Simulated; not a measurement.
**C under changes of volume**

One of the cells (5.672 Å³/atom); the others are scaled copies at fixed shape and fractional positions:

```
C
1.0
     0.00000    1.78337    1.78337
     1.78337    0.00000    1.78337
     1.78337    1.78337    0.00000
C
2
Direct
  0.75000 0.75000 0.75000
  0.50000 0.50000 0.50000
```

This isn't the form of C at room conditions, which is graphite.

| Property | Result |
| --- | --- |
| Program | unnamed code |
| Functional | r2SCAN |
| Potentials or basis | all-electron LAPW, scalar-relativistic |
| Cutoff | 449 eV (chosen from the basis error) |
| Basis error allowed | 0.001 eV/atom |
| k mesh | 13 × 13 × 13 |
| Occupations | fermi-dirac, width 0.05 eV |
| Spin | no spin polarisation |

```tsv
volume (Å³/atom)	energy over the lowest point (meV/atom)	pressure (GPa)	gap on the mesh (eV)
5.332	25.44	28.0	4.50
5.445	9.64	16.8	4.46
5.558	1.39	6.6	4.41
5.672	0.00	-2.6	4.36
5.785	4.88	-11.0	4.32
5.899	15.47	-18.7	4.27
6.012	?	?	?
```

**Question.** What does the run at 6.012 Å³/atom give?

**Answer.** Energy over the lowest point 31.23 meV/atom; pressure -25.7 GPa; gap on the mesh 4.23 eV.

Worked out: A Birch-Murnaghan fit of order 3 (a polynomial in V^(-2/3)) to the other rows has its minimum at 5.64 Å³/atom with B0 = V·E''(V) = 451 GPa and B' = 3.9. It gives 31.10 meV/atom at 6.012 Å³/atom, against the run's 31.23, and -dE/dV = -25.5 GPa, against -25.7. A straight line through the other rows of the gap, of slope -2.29 eV per unit of ln V, extrapolates to 4.23 eV, against the run's 4.23.

Energies are extrapolated to zero smearing.

Caveats: an odd mesh through Γ misses points on the zone boundary, where band edges often lie.

Run times: 7 timed runs behind this (r2SCAN single point; inputs of 2 atoms) needed 6.2 to 6.3 s of wall time each (median 6.3 s), on one thread of Arm Neoverse V1. Launch command: `dft run input.yaml --threads 1 --pin off --max-ram 3072MiB --backend cpu --events-out ev --progress --plain --runs-dir out`. The hosts were shared, so the times are rough. The program was a development build.
